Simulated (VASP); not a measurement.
# Sr3SnO (Pm-3m) in VASP: notebook

One crystal, Sr3SnO, is run at these levels: revPBE+D3(BJ), revPBE+D4, PBE; tasks: relaxation of cell and atoms, single point.

Program: VASP 6.6.1. These are calculated values, not measurements. Logs are shortened: lines on timing, memory, paths and dates and some standing lists are left out, and cuts for length are marked.

## 1. The crystal as given

Symmetry: Pm-3m, No. 221, cubic system. Conventional cell: a = 5.120 Å, b = 5.120 Å, c = 5.120 Å, α = 90.00°, β = 90.00°, γ = 90.00°. Sn (site symmetry m-3m) has 12 Sr at 3.62 Å as nearest neighbours. Sr (site symmetry 4/mmm) is surrounded by 2 O at 2.56 Å. Around O (site symmetry m-3m) lie 6 Sr at 2.56 Å.

## 2. Relaxation of cell and atoms, revPBE+D3(BJ)

File INCAR:

```
PREC = Accurate
ENCUT = 600
EDIFF = 1E-6
ISMEAR = -1
SIGMA = 0.05
LREAL = F
LASPH = T
NELM = 100
ALGO = Normal
ISIF = 3
LWAVE = F
LCHARG = F
GGA = RE
IVDW = 12
IBRION = 2
NSW = 60
EDIFFG = -0.005
```

File KPOINTS:

```
Automatic mesh
0
Gamma
  5 5 5
```

File POSCAR:

```
Sr3SnO
1.0
    5.1200000000      0.0000000000      0.0000000000
    0.0000000000      5.1200000000      0.0000000000
    0.0000000000      0.0000000000      5.1200000000
Sn Sr O
1 3 1
Direct
    0.0000000000      0.0000000000      0.0000000000
    0.5000000000      0.5000000000      0.0000000000
    0.5000000000      0.0000000000      0.5000000000
    0.0000000000      0.5000000000      0.5000000000
    0.5000000000      0.5000000000      0.5000000000
```

Potentials or basis: VASP PAW PBE potentials, release 64 (Sn_d, Sr_sv, O).

The run is started by

```
$ cat potpaw_PBE.64/Sn_d/POTCAR potpaw_PBE.64/Sr_sv/POTCAR potpaw_PBE.64/O/POTCAR > POTCAR
$ mpirun -np 1 vasp_std > vasp.out
```

OUTCAR:

```text
PREC = Accurate
   ENCUT = 600
   EDIFF = 1E-6
   ISMEAR = -1
   LREAL = F
   LASPH = T
   NELM = 100
   ISIF = 3
   GGA = RE
   IVDW = 12
   IBRION = 2
   NSW = 60
   EDIFFG = -0.005
 IVDW          = 12

 ion  position               nearest neighbor table
   1  0.000  0.000  0.000-   2 3.62   3 3.62   4 3.62   3 3.62   4 3.62   2 3.62   4 3.62   4 3.62
                             2 3.62   3 3.62   3 3.62   2 3.62
   2  0.500  0.500  0.000-   5 2.56   5 2.56   4 3.62   1 3.62   3 3.62   4 3.62   3 3.62   1 3.62
                             3 3.62   3 3.62   1 3.62   4 3.62   4 3.62   1 3.62
   3  0.500  0.000  0.500-   5 2.56   5 2.56   4 3.62   1 3.62   1 3.62   2 3.62   2 3.62   4 3.62
                             2 3.62   2 3.62   1 3.62   4 3.62   1 3.62   4 3.62
   4  0.000  0.500  0.500-   5 2.56   5 2.56   3 3.62   1 3.62   1 3.62   2 3.62   1 3.62   3 3.62
                             1 3.62   2 3.62   3 3.62   2 3.62   2 3.62   3 3.62
   5  0.500  0.500  0.500-   2 2.56   3 2.56   4 2.56   2 2.56   3 2.56   4 2.56

  LATTYP: Found a simple cubic cell.
 ALAT       =     5.1200000000

  Lattice vectors:

 A1 = (   5.1200000000,   0.0000000000,   0.0000000000)
 A2 = (   0.0000000000,   5.1200000000,   0.0000000000)
 A3 = (   0.0000000000,   0.0000000000,   5.1200000000)

Analysis of symmetry for initial positions (statically):
=====================================================================
 Subroutine PRICEL returns:
 Original cell was already a primitive cell.

 Routine SETGRP: Setting up the symmetry group for a
 simple cubic supercell.

 Subroutine GETGRP returns: Found 48 space group operations
 (whereof 48 operations were pure point group operations)
 out of a pool of 48 trial point group operations.

The static configuration has the point symmetry O_h .

Analysis of symmetry for dynamics (positions and initial velocities):
=====================================================================
 Subroutine PRICEL returns:
 Original cell was already a primitive cell.

 Routine SETGRP: Setting up the symmetry group for a
 simple cubic supercell.

 Subroutine GETGRP returns: Found 48 space group operations
 (whereof 48 operations were pure point group operations)
 out of a pool of 48 trial point group operations.

The dynamic configuration has the point symmetry O_h .

 Subroutine INISYM returns: Found 48 space group operations
 (whereof 48 operations are pure point group operations),
 and found     1 'primitive' translations

----------------------------------------------------------------------------------------

                                     Primitive cell

  volume of cell :     134.2177

  direct lattice vectors                    reciprocal lattice vectors
     5.120000000  0.000000000  0.000000000     0.195312500  0.000000000  0.000000000
     0.000000000  5.120000000  0.000000000     0.000000000  0.195312500  0.000000000
     0.000000000  0.000000000  5.120000000     0.000000000  0.000000000  0.195312500

  length of vectors
     5.120000000  5.120000000  5.120000000     0.195312500  0.195312500  0.195312500

  position of ions in fractional coordinates (direct lattice)
     0.000000000  0.000000000  0.000000000
     0.500000000  0.500000000  0.000000000
     0.500000000  0.000000000  0.500000000
     0.000000000  0.500000000  0.500000000
     0.500000000  0.500000000  0.500000000

  ion indices of the primitive-cell ions
   primitive index   ion index
                 1           1
                 2           2
                 3           3
                 4           4
                 5           5

----------------------------------------------------------------------------------------

 KPOINTS: Automatic mesh

Automatic generation of k-mesh.
 Grid dimensions read from file:
 generate k-points for:    5    5    5

 Generating k-lattice:

  Cartesian coordinates                     Fractional coordinates (reciprocal lattice)
     0.039062500  0.000000000  0.000000000     0.200000000  0.000000000  0.000000000
     0.000000000  0.039062500  0.000000000     0.000000000  0.200000000  0.000000000
     0.000000000  0.000000000  0.039062500     0.000000000  0.000000000  0.200000000

  Length of vectors
     0.039062500  0.039062500  0.039062500

  Shift w.r.t. Gamma in fractional coordinates (k-lattice)
     0.000000000  0.000000000  0.000000000

 Subroutine IBZKPT returns following result:
 ===========================================

 Found     10 irreducible k-points:

 Following reciprocal coordinates:
            Coordinates               Weight
  0.000000  0.000000  0.000000      1.000000
  0.200000  0.000000  0.000000      6.000000
  0.400000  0.000000  0.000000      6.000000
  0.200000  0.200000  0.000000     12.000000
  0.400000  0.200000  0.000000     24.000000
  0.400000  0.400000  0.000000     12.000000
  0.200000  0.200000  0.200000      8.000000
  0.400000  0.200000  0.200000     24.000000
  0.400000  0.400000  0.200000     24.000000
  0.400000  0.400000  0.400000      8.000000
   k-points           NKPTS =     10   k-points in BZ     NKDIM =     10   number of bands    NBANDS=     30
   number of dos      NEDOS =    301   number of ions     NIONS =      5
   total plane-waves  NPLWV =  74088
   dimension x,y,z NGX =    42 NGY =   42 NGZ =   42
   dimension x,y,z NGXF=    84 NGYF=   84 NGZF=   84
   ions per type =               1   3   1
   NGX,Y,Z   is equivalent  to a cutoff of  13.64, 13.64, 13.64 a.u.
   NGXF,Y,Z  is equivalent  to a cutoff of  27.27, 27.27, 27.27 a.u.
 SYSTEM =  unknown system
   PREC   = accura    normal or accurate (medium, high low for compatibility)
   ISTART =      0    job   : 0-new  1-cont  2-samecut
   ICHARG =      2    charge: 1-file 2-atom 10-const
   ISPIN  =      1    spin polarized calculation?
   LNONCOLLINEAR =      F non collinear calculations
   LSORBIT =      F    spin-orbit coupling
   LASPH  =      T    aspherical Exc in radial PAW
   ENCUT  =  600.0 eV  44.10 Ry    6.64 a.u.  10.23 10.23 10.23*2*pi/ulx,y,z
   NELM   =    100;   NELMIN=  2; NELMDL= -5     # of ELM steps
   EDIFF  = 0.1E-05   stopping-criterion for ELM
   LREAL  =      F    real-space projection
   EDIFFG = -.5E-02   stopping-criterion for IOM
   NSW    =     60    number of steps for IOM
   IBRION =      2    ionic relax: 0-MD 1-quasi-New 2-CG
   NFREE  =      1    steps in history (QN), initial steepest desc. (CG)
   ISIF   =      3    stress and relaxation
   ISYM   =      2    0-nonsym 1-usesym 2-fastsym
   POTIM  = 0.5000    time-step for ionic-motion
   TEBEG  =    0.0;   TEEND  =   0.0 temperature during run
   PSTRESS=    0.0 pullay stress
   NELECT =      50.0000    total number of electrons
   NUPDOWN=      -1.0000    fix difference up-down
   EMIN   =  10.00;   EMAX   =-10.00  energy-range for DOS
   EFERMI =   0.00;   METHOD = LEGACY
   ISMEAR =    -1;   SIGMA  =   0.05  broadening in eV -4-tet -1-fermi 0-gaus
   EFERMI_NEDOS =   21; number of points for ismear=-14 and -15
   IALGO  =     38    algorithm
   IMIX   =      4    mixing-type and parameters
     AMIX     =   0.40;   BMIX     =  1.00
     AMIX_MAG =   1.60;   BMIX_MAG =  1.00
  volume/ion in A,a.u.               =      26.84       181.15
  Fermi-wavevector in a.u.,A,eV,Ry     =   1.177954  2.226010 18.879102  1.387575
  Thomas-Fermi vector in A             =   2.314291
   LORBIT       =      0    0 simple, 1 ext, 2 COOP (PROOUT), +10 PAW based schemes
   GGA     = RE    functional components
   LHFCALC =     F    Hartree Fock is set to
   AEXX    =    0.0000 exact exchange contribution
   IVDW    =    12    specifies the selected vdW correction
   LEPSILON=     F    determine dielectric tensor
   LRPA    =     F    only Hartree local field effects (RPA)
 conjugate gradient relaxation of ions
 non-spin polarized calculation
  energy-cutoff  :      600.00
  volume of cell :      134.22
 maximum number of plane-waves:      4505
 NGX is ok and might be reduce to    42
   NGX = 21   NGY = 21   NGZ = 21

--------------------------------------- Ionic step        1  -------------------------------------------

 number of electron      49.9999987 magnetization

 Free energy of the ion-electron system (eV)
  ---------------------------------------------------
  ext. energy  EPLUGINS =         0.00000000
  ---------------------------------------------------
  free energy    TOTEN  =       -19.85720396 eV

  energy without entropy =      -19.85468617  energy(sigma->0) =      -19.85594507

------------------------ aborting loop because EDIFF is reached ----------------------------------------

 Edisp (eV)   -2.52025

 E8    (eV) :    -1.8795

  FORCE on cell =-STRESS in cart. coord.  units (eV):
  Direction    XX          YY          ZZ          XY          YZ          ZX
  --------------------------------------------------------------------------------------
  -------------------------------------------------------------------------------------
  Total      -0.11290    -0.11290    -0.11290    -0.00000    -0.00000     0.00000
  in kB      -1.34771    -1.34771    -1.34771    -0.00000    -0.00000     0.00000
  external pressure =       -1.35 kB  Pullay stress =        0.00 kB

 VOLUME and BASIS-vectors are now :
 -----------------------------------------------------------------------------
  energy-cutoff  :      600.00
  volume of cell :      134.22
      direct lattice vectors                 reciprocal lattice vectors
     5.120000000  0.000000000  0.000000000     0.195312500  0.000000000  0.000000000
     0.000000000  5.120000000  0.000000000     0.000000000  0.195312500  0.000000000
     0.000000000  0.000000000  5.120000000     0.000000000  0.000000000  0.195312500

 POSITION                                       TOTAL-FORCE (eV/Angst)
 -----------------------------------------------------------------------------------
      0.00000      0.00000      0.00000         0.000000      0.000000      0.000000
      2.56000      2.56000      0.00000         0.000000      0.000000      0.000000
      2.56000      0.00000      2.56000         0.000000      0.000000      0.000000
      0.00000      2.56000      2.56000         0.000000      0.000000      0.000000
      2.56000      2.56000      2.56000         0.000000      0.000000      0.000000
 -----------------------------------------------------------------------------------
    total drift:                                0.000000     -0.000000     -0.000000

  FREE ENERGIE OF THE ION-ELECTRON SYSTEM (eV)
  ---------------------------------------------------
  free  energy   TOTEN  =       -22.3774549716 eV

  energy  without entropy=      -22.3749371866  energy(sigma->0) =      -22.37619608

--------------------------------------- Ionic step        2  -------------------------------------------

 number of electron      49.9999988 magnetization

 Free energy of the ion-electron system (eV)
  ---------------------------------------------------
  ext. energy  EPLUGINS =         0.00000000
  ---------------------------------------------------
  free energy    TOTEN  =       -19.84880374 eV

  energy without entropy =      -19.84627701  energy(sigma->0) =      -19.84754038

 E-fermi :   4.5945     XC(G=0):  -9.2462

 val. band max:        4.4117562345   @ k =   0.0000   0.0000   0.0000
 cond. band min:       4.6504660310   @ k =   0.0000   0.0000   0.0000
 fundamental gap:      0.2387097965
 Fermi energy:         4.5945091273

 k-point     1 :       0.0000    0.0000    0.0000
  band No.  band energies     occupation
      1     -31.4190      2.00000
      2     -31.2917      2.00000
      3     -31.2917      2.00000
      4     -15.9315      2.00000
      5     -15.9315      2.00000
      6     -15.9315      2.00000
[... 319 lines left out ...]
     29       7.2671      0.00000
     30       7.2671      0.00000

------------------------ aborting loop because EDIFF is reached ----------------------------------------

 Edisp (eV)   -2.52881

 E8    (eV) :    -1.8859

  FORCE on cell =-STRESS in cart. coord.  units (eV):
  Direction    XX          YY          ZZ          XY          YZ          ZX
  --------------------------------------------------------------------------------------
  -------------------------------------------------------------------------------------
  Total       0.01619     0.01619     0.01619    -0.00000    -0.00000     0.00000
  in kB       0.19386     0.19386     0.19386    -0.00000    -0.00000     0.00000
  external pressure =        0.19 kB  Pullay stress =        0.00 kB

 VOLUME and BASIS-vectors are now :
 -----------------------------------------------------------------------------
  energy-cutoff  :      600.00
  volume of cell :      133.78
      direct lattice vectors                 reciprocal lattice vectors
     5.114422672  0.000000000  0.000000000     0.195525490  0.000000000  0.000000000
    -0.000000000  5.114422672  0.000000000    -0.000000000  0.195525490  0.000000000
    -0.000000000 -0.000000000  5.114422672    -0.000000000 -0.000000000  0.195525490

 POSITION                                       TOTAL-FORCE (eV/Angst)
 -----------------------------------------------------------------------------------
      0.00000      0.00000      0.00000        -0.000000      0.000000      0.000000
      2.55721      2.55721      0.00000        -0.000000      0.000000      0.000000
      2.55721     -0.00000      2.55721        -0.000000     -0.000000      0.000000
     -0.00000      2.55721      2.55721         0.000000     -0.000000      0.000000
      2.55721      2.55721      2.55721         0.000000     -0.000000      0.000000
 -----------------------------------------------------------------------------------
    total drift:                                0.000000     -0.000000     -0.000000

  FREE ENERGIE OF THE ION-ELECTRON SYSTEM (eV)
  ---------------------------------------------------
  free  energy   TOTEN  =       -22.3776140864 eV

  energy  without entropy=      -22.3750873555  energy(sigma->0) =      -22.37635072

 reached required accuracy - stopping structural energy minimisation
```

It took 60 s on 1 thread of Intel Xeon Platinum 8488C (Sapphire Rapids), shared host; peak memory 0.3 GiB.

What came out:

- Free energy: -22.3776 eV
- Relaxed volume: 26.76 Å³/atom
- Relaxed cell: a = 5.114 Å, b = 5.114 Å, c = 5.114 Å, α = 90.00°, β = 90.00°, γ = 90.00°
- Space group after relaxing (to 0.05 Å): Pm-3m (No. 221)
- Energy gained by relaxing: 0.0 meV/atom
- Ionic steps: 2
- Pressure after relaxing: 0.0 GPa
- Band gap on the k mesh: none (metal or under the smearing width)
- Dispersion energy per atom: -0.506 eV

The path:
```
step  energy change (eV)  largest force (eV/Å)  pressure (GPa)  volume (Å³)
   1              0.0000                0.0000           -0.13       134.22
   2             -0.0002                0.0000            0.02       133.78
```

Final structure:
```
Sn Sr O
1.0
     5.11442    0.00000    0.00000
     0.00000    5.11442    0.00000
     0.00000    0.00000    5.11442
Sn Sr O
1 3 1
Direct
  0.00000 0.00000 0.00000
  0.50000 0.50000 0.00000
  0.50000 0.00000 0.50000
  0.00000 0.50000 0.50000
  0.50000 0.50000 0.50000
```

Caveat: the PAW data sets were made with another functional, which shifts forces and pressure a little; pairwise dispersion overbinds metals, which lowers pressure and volume.

## 3. Relaxation of cell and atoms, revPBE+D4

File INCAR:

```
SYSTEM = Sr3SnO
PREC = Accurate
ENCUT = 600
EDIFF = 1E-6
ISMEAR = -1
SIGMA = 0.05
LREAL = .False.
LASPH = .True.
NELM = 100
ALGO = Fast
ISIF = 3
LWAVE = .False.
LCHARG = .False.
GGA = RE
IVDW = 13
IBRION = 2
NSW = 40
EDIFFG = -0.005
```

File KPOINTS:

```
Automatic mesh
0
Gamma
  5 5 5
  0 0 0
```

POSCAR is that of step 2.

Potentials or basis: VASP PAW PBE potentials, release 64 (Sn_d, Sr_sv, O).

The run is started by

```
$ cat potpaw_PBE.64/Sn_d/POTCAR potpaw_PBE.64/Sr_sv/POTCAR potpaw_PBE.64/O/POTCAR > POTCAR
$ mpirun -np 1 vasp_std > vasp.out
```

It took 5.3 min on 1 thread of Intel Xeon Platinum 8488C (Sapphire Rapids), shared host; peak memory 0.3 GiB.

It converged, with:

* Free energy: -21.2045 eV
* Relaxed volume: 27.60 Å³/atom
* Relaxed cell: a = 5.167 Å, b = 5.167 Å, c = 5.167 Å, α = 90.00°, β = 90.00°, γ = 90.00°
* Space group after relaxing (to 0.05 Å): Pm-3m (No. 221)
* Energy gained by relaxing: 3.0 meV/atom
* Ionic steps: 3
* Pressure after relaxing: 0.0 GPa
* Band gap on the k mesh: none (metal or under the smearing width)
* Dispersion energy per atom: -0.259 eV

Step by step:
```
step  energy change (eV)  largest force (eV/Å)  pressure (GPa)  volume (Å³)
   1              0.0000                0.0000            1.27       134.22
   2             -0.0146                0.0000           -0.13       138.38
   3             -0.0148                0.0000           -0.01       137.98
```

Final structure:
```cif
data_structure
_symmetry_space_group_name_H-M 'P 1'
_symmetry_Int_Tables_number 1
_cell_length_a 5.1674
_cell_length_b 5.1674
_cell_length_c 5.1674
_cell_angle_alpha 90.000
_cell_angle_beta 90.000
_cell_angle_gamma 90.000
_cell_volume 137.98
loop_
_atom_site_label
_atom_site_type_symbol
_atom_site_fract_x
_atom_site_fract_y
_atom_site_fract_z
_atom_site_occupancy
Sn1 Sn 0.00000 0.00000 0.00000 1
Sr1 Sr 0.50000 0.50000 0.00000 1
Sr2 Sr 0.50000 0.00000 0.50000 1
Sr3 Sr 0.00000 0.50000 0.50000 1
O1 O 0.50000 0.50000 0.50000 1
```

Levels at points of the mesh, in eV from the Fermi level:
| k point | band 21 | band 22 | band 23 | band 24 | band 25 | band 26 | band 27 | band 28 | band 29 | band 30 |
| --- | --- | --- | --- | --- | --- | --- | --- | --- | --- | --- |
| (0.00, 0.00, 0.00) | -3.48 | -3.48 | -0.14 | -0.14 | 0.04 | 0.04 | 0.04 | 0.65 | 0.65 | 0.65 |

Caveat: the PAW data sets were made with another functional, which shifts forces and pressure a little; pairwise dispersion overbinds metals, which lowers pressure and volume.

(Continued in part 2 of 2.)
